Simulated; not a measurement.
A run of the program is set up as follows.

The input input:

```
crystal:
  lattice:
    - [3.0574483753, 0.0, 0.0]
    - [-1.5287241877, 2.6478279638, 0.0]
    - [0.0, 0.0, 13.68598019]
  atoms:
    - { symbol: Ti, position: [0.3333333333, 0.6666666667, 0.41598689] }
    - { symbol: Ti, position: [0.6666666667, 0.3333333333, 0.91598689] }
    - { symbol: Ti, position: [0.6666666667, 0.3333333333, 0.58401311] }
    - { symbol: Ti, position: [0.3333333333, 0.6666666667, 0.08401311] }
    - { symbol: Al, position: [0.6666666667, 0.3333333333, 0.25] }
    - { symbol: Al, position: [0.3333333333, 0.6666666667, 0.75] }
    - { symbol: C, position: [0.0, 0.0, 0.5] }
    - { symbol: C, position: [0.0, 0.0, 0.0] }
hamiltonian:
  xc: hse06
  pseudopotentials: { kind: paw }
kpoints:
  mp_grid: { grid: [8, 8, 2] }
  band_path:
    path:
      - [[0.0, 0.0, 0.0], [0.5, 0.0, 0.0], [0.3333333333, 0.3333333333, 0.0], [0.0, 0.0, 0.0], [0.0, 0.0, 0.5], [0.5, 0.0, 0.5], [0.3333333333, 0.3333333333, 0.5], [0.0, 0.0, 0.5]]
      - [[0.5, 0.0, 0.5], [0.5, 0.0, 0.0]]
      - [[0.3333333333, 0.3333333333, 0.0], [0.3333333333, 0.3333333333, 0.5]]
    npoints: 4
scf:
  occupations: { method: fermi_dirac, width: 0.05 }
  n_extra_bands: 20
output:
  forces: true
  stress: true
  eigenvalues: true
  fatbands: false
  write_density: true
  write_potential: true
  elf: true
  volumetric_format: npy
```

Task: Estimate the band gap on the k mesh.

Result: None (metal or under the smearing width).

Task: Predict the pressure.

Result: -2.5 GPa.

Levels at the corners of the path, in eV from the Fermi level:
```
point  band 29  band 30  band 31  band 32  band 33  band 34  band 35  band 36
    Γ     0.70     1.21     1.39     1.39     1.41     1.41     2.24     2.24
    M    -1.63    -1.54    -1.16    -1.11     2.06     2.68     2.69     2.97
    K    -1.52    -1.38    -1.18    -1.18    -0.15     1.18     2.39     2.39
    Γ     0.70     1.21     1.39     1.39     1.41     1.41     2.24     2.24
    A     0.99     0.99     1.40     1.40     1.40     1.40     2.27     2.27
    L    -1.58    -1.58    -1.13    -1.13     2.37     2.37     2.82     2.82
    H    -1.58    -1.58    -1.13    -1.13     0.51     0.51     2.24     2.24
    A     0.99     0.99     1.40     1.40     1.40     1.40     2.27     2.27
    L    -1.58    -1.58    -1.13    -1.13     2.37     2.37     2.82     2.82
    M    -1.63    -1.54    -1.16    -1.11     2.06     2.68     2.69     2.97
    K    -1.52    -1.38    -1.18    -1.18    -0.15     1.18     2.39     2.39
    H    -1.58    -1.58    -1.13    -1.13     0.51     0.51     2.24     2.24
```

Caveat: the PAW data sets come from PBE, with cores solved anew for the run's functional, which leaves a small shift of forces and pressure; the thresholds are loose for stress.

Run time: the HSE06 band structure behind this (8 atoms in its input) needed 3.7 min (wall time) on one NVIDIA H100 GPU, with 2 threads of AMD EPYC 7R13 (Zen 3). The host was shared, so the time is rough. The program was a development build.
